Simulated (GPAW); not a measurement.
Runs of GPAW 26.7.0 on Sn. The structure is cubic, space group Fd-3m (No. 227). Conventional cell: a = 6.467 Å, b = 6.467 Å, c = 6.467 Å, α = 90.00°, β = 90.00°, γ = 90.00°. Sn (site symmetry -43m) is surrounded by 4 Sn at 2.80 Å. This isn't the form of Sn at room conditions, which is tetragonal (white tin).

```tsv
task	level	potentials or basis	spin	cell	k mesh	smearing	band path	band points	optimizer	fmax	max steps	gap on the mesh (eV)	pressure (GPa)
band structure	LDA	the program's PAW data sets (release 1.2.1) made for this functional, pw	off	as given	7 × 7 × 7	fermi-dirac 0.05 eV	GXWKGLUWLK,UX	60	-	-	-	-	-0.2
relaxation of cell and atoms	PBEsol+D3(BJ)	PAW data sets generated in the run's folder for this functional, pw	off	relaxed	7 × 7 × 7	fermi-dirac 0.05 eV	-	-	BFGS	0.02 eV/Å	100	none	0.0
band structure	PBEsol	PAW data sets generated in the run's folder for this functional, pw	SOC, no magnetisation	as given	5 × 5 × 5	fermi-dirac 0.05 eV	GXWKGLUWLK,UX	60	-	-	-	-	1.5
electron localisation function	LDA	the program's PAW data sets (release 1.2.1) made for this functional, pw	off	as given	7 × 7 × 7	methfessel-paxton 0.1 eV	-	-	-	-	-	none	-0.2
single point	RPBE	the program's PAW data sets (release 1.2.1) made for this functional, pw	off	as given	7 × 7 × 7	gaussian 0.1 eV	-	-	-	-	-	none	4.9
band structure	RPBE	the program's PAW data sets (release 1.2.1) made for this functional, pw	off	as given	7 × 7 × 7	fermi-dirac 0.05 eV	GXWKGLUWLK,UX	80	-	-	-	-	(a)
band structure	PBEsol	PAW data sets generated in the run's folder for this functional, pw	off	as given	7 × 7 × 7	fermi-dirac 0.05 eV	GXWKGLUWLK,UX	80	-	-	-	-	1.3
relaxation of cell and atoms	revPBE+D3(BJ)	the program's PAW data sets (release 1.2.1) made for this functional, pw	off	relaxed to -1 GPa	7 × 7 × 7	fermi-dirac 0.05 eV	-	-	BFGS	0.02 eV/Å	100	none	-1.0
```

Alike in all rows: cutoff (eV) 600.

Question: Estimate the missing entries.

Answer: (a) 5.0.

Caveats: spin-orbit coupling is left out, which moves the levels of the heavy elements (some runs); the real-space grid changes only in steps as the cell moves (some runs); pairwise dispersion overbinds metals, which lowers pressure and volume (some runs); spin-orbit coupling was added after a scalar SCF, so levels and gaps hold it while energy, forces, pressure and moments don't (some runs); this program's spin-orbit splittings come out too wide for heavy elements (some runs); this smearing can pin the Fermi level at a band edge (some runs).

A k mesh can miss the band edges, and rows without SOC leave out spin-orbit coupling on Sn.

A gap of «none» marks a metal or a gap under the smearing width.

Runs at the PBE level aren't shown here.

Time and hardware: 8 timed runs behind this (inputs of 2 atoms) needed 21 s to 2.7 min of wall time each (median 2 min), on one thread of Arm Neoverse N1 or Arm Neoverse V1. Among them: RPBE single point, 21 s; PBEsol+D3(BJ) cell relaxation, 91 s; LDA band structure, 2.1 min; revPBE+D3(BJ) cell relaxation, 2.2 min; PBEsol band structure (2 runs), 2 to 2.7 min each; RPBE band structure, 2.7 min. The times give a sense of scale, and aren't a controlled comparison. The hosts were shared, so the times are rough.
